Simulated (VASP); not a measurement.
Runs of VASP 6.6.1 on MgGeP2. Symmetry: I-42d, No. 122, tetragonal system. The conventional cell has a = 5.759 Å, b = 5.759 Å, c = 10.624 Å, α = 90.00°, β = 90.00°, γ = 90.00°. Ge (site symmetry -4) is surrounded by 4 P at 2.33 Å. P (site symmetry 2) is surrounded by 2 Ge at 2.33 Å and 2 Mg at 2.54 Å. Mg (site symmetry -4) is surrounded by 4 P at 2.54 Å. The cell comes from a database or a generator and needn't be the stable form of this composition.

| level | gap on the mesh (eV) | pressure (GPa) | relaxed volume (Å³/atom) |
| --- | --- | --- | --- |
| PBEsol+D3(BJ) | (c) | 0.0 | 21.32 |
| PBEsol | 1.29 | 0.0 | (a) |
| PBEsol+D4 | 1.24 | 0.0 | 21.56 |
| PBEsol+D3 | 1.23 | 0.0 | (b) |

Alike in all rows: task relaxation of cell and atoms; potentials or basis VASP PAW PBE potentials, release 64 (Ge_d, P, Mg); no spin polarisation; cell relaxed; k mesh 5 × 5 × 5; cutoff (eV) 600; smearing fermi-dirac 0.05 eV.

Fill in the values left out.

(a) 21.92; (b) 21.43; (c) 1.20.

Caveats: the PAW data sets were made with another functional, which shifts forces and pressure a little; an odd mesh through Γ misses points on the zone boundary, where band edges often lie.

A k mesh can miss the band edges, and the runs leave out spin-orbit coupling on Ge.

Wall time of the runs with 8 atoms in the input: PBEsol cell relaxation, 8.6 min; PBEsol+D3 cell relaxation, 13 min; PBEsol+D3(BJ) cell relaxation, 15 min; PBEsol+D4 cell relaxation, 17 min. They ran on one MPI rank of Intel Xeon Platinum 8488C (Sapphire Rapids). The times give a sense of scale, and aren't a controlled comparison. The hosts were shared with other jobs, which can slow a run.
